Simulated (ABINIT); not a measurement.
MgO2:

```
CELL_PARAMETERS angstrom
4.82861 0.00000 0.00000
0.00000 4.82861 0.00000
0.00000 0.00000 4.82861
ATOMIC_POSITIONS crystal
Mg 0.00000 0.00000 0.00000
Mg 0.50000 0.00000 0.50000
Mg 0.50000 0.50000 0.00000
Mg 0.00000 0.50000 0.50000
O 0.58942 0.91058 0.08942
O 0.91058 0.08942 0.58942
O 0.08942 0.58942 0.91058
O 0.41058 0.41058 0.41058
O 0.58942 0.58942 0.58942
O 0.91058 0.41058 0.08942
O 0.08942 0.91058 0.41058
O 0.41058 0.08942 0.91058
```

The cell is a database's computed one.

Base run:

* Program: ABINIT 10.8.3 (patched build)
* Functional: PBE
* Potentials or basis: JTH PAW PBE v2.0
* Cutoff: 626 eV
* k mesh: 6 × 6 × 6
* Occupations: fermi-dirac, width 0.05 eV
* Spin: no spin polarisation

Its results: band gap on the k mesh 3.97 eV, indirect (least direct gap 4.09 eV); pressure 5.4 GPa; largest force 0.149 eV/Å.

Problem. The run is repeated on the same cell with these changes: functional from PBE to PBEsol. What comes out?

Solution. Band gap on the k mesh 3.87 eV, indirect (least direct gap 3.99 eV); pressure 0.4 GPa; largest force 0.403 eV/Å.

PBEsol binds more tightly than PBE, so the same cell stands under less pressure.

Caveats: the atomic spheres overlap; the PAW data sets were made with another functional, which shifts forces and pressure a little (some runs).

Wall-clock times with 12 atoms in the input: PBE single point, 4.1 min on one thread of Arm Neoverse V1; PBEsol band structure, 17 min on one thread of AMD EPYC 7571. Launch command: `abinit run.abi > log 2>&1`. Each time covers all that its run computed. The hosts were shared with other jobs, which can slow a run.
